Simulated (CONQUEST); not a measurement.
The system is SnS2 (Berndtite-2T).

```xyz
6
Lattice="3.6390 0.0000 0.0000 0.0000 5.8680 0.0000 0.0000 0.0000 6.3029" Properties=species:S:1:pos:R:3 pbc="T T T"
Sn    1.7956    0.0265    3.1204
Sn    3.6151    0.0265    6.2719
S     0.0087    4.3950    2.0810
S     1.8282    4.3950    5.2324
S     1.8183    1.4353    1.0593
S     3.6378    1.4353    4.2108
```

The cell isn't the ideal one: atoms moved at random, drawn with an rms of 0.05 Å.

Base run:

```yaml
Program: CONQUEST 1.3
Functional: PBE
Potentials_or_basis: PseudoDojo NC PBE, DZP, multi-site functions of range 3 bohr, grid cutoff 120 Ha
k_mesh: 7 × 5 × 4
Occupations: fermi-dirac, width 0.05 eV
Spin: no spin polarisation
```

Its results: band gap on the k mesh 1.83 eV; pressure -0.9 GPa; largest force 1.203 eV/Å.

The run is repeated on the same cell with these changes: potentials or basis from PseudoDojo NC PBE, DZP, multi-site functions of range 3 bohr, grid cutoff 120 Ha to PseudoDojo NC PBE, DZP, grid cutoff 300 Ha. What comes out?

Band gap on the k mesh 1.38 eV; pressure 6.4 GPa; largest force 1.118 eV/Å.

Caveats: spin-orbit coupling is left out, which moves the levels of the heavy elements; an odd mesh through Γ misses points on the zone boundary, where band edges often lie; the basis of atomic orbitals isn't converged, which shifts pressures, moduli and gaps; multi-site functions contract the basis, which raises the energy a little and makes forces and stress less exact (some runs).

Run times: of two timed runs behind this (PBE single point), the shorter took 37 s of wall time and the longer 2.6 min, on one thread of Intel Xeon Platinum 8375C (Ice Lake) or Intel Xeon Platinum 8488C (Sapphire Rapids). Launch command: `Conquest`. The hosts were shared with other jobs, which can slow a run.
